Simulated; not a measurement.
The system is SnS.

```xyz
2
Lattice="0.0000 3.2651 3.2651 3.2651 0.0000 3.2651 3.2651 3.2651 0.0000" Properties=species:S:1:pos:R:3 pbc="T T T"
Sn    0.0000    0.0000    0.0000
S     1.6326    1.6326    1.6326
```

Measurements of this composition are mostly on another form, of space group No. 62.

| Item | Value |
| --- | --- |
| Program | unnamed code |
| Task | relaxation of cell and atoms |
| Functional | revPBE |
| Dispersion | D4 |
| Potentials or basis | all-electron LAPW, scalar-relativistic |
| Basis error allowed | 0.001 eV/atom |
| k mesh | 7 × 7 × 7 |
| Occupations | fermi-dirac, width 0.05 eV |
| Spin | no spin polarisation |

At the start: volume 34.81 Å³/atom.

**Question.** Where does the relaxation end?

**Answer.** Over 4 steps the energy falls by 4.8 meV/atom and the volume is 33.65 Å³/atom (-3.3 %); space group F-43m (No. 216, to 0.05 Å).

The path:
```tsv
step	energy change (eV)	largest force (eV/Å)	volume (Å³)
1	0.0000	0.0000	69.62
2	-0.0089	0.0000	66.59
3	-0.0097	0.0000	67.30
4	-0.0097	0.0000	67.30
```

Final structure:
```xyz
2
Lattice="0.0000 3.2285 3.2285 3.2285 0.0000 3.2285 3.2285 3.2285 0.0000" Properties=species:S:1:pos:R:3 pbc="T T T"
Sn    0.0000    0.0000    0.0000
S     1.6142    1.6142    1.6142
```

Timing: the revPBE+D4 cell relaxation behind this (2 atoms in its input) took 13 s of wall time on one thread of Intel Xeon Platinum 8488C (Sapphire Rapids), with a peak memory of 0.32 GiB. Command: `dft run input.yaml --threads 1 --pin off --max-ram 3072MiB --backend cpu --events-out ev --progress --plain --runs-dir out`. The host was shared, so the time is rough. The program was a development build.
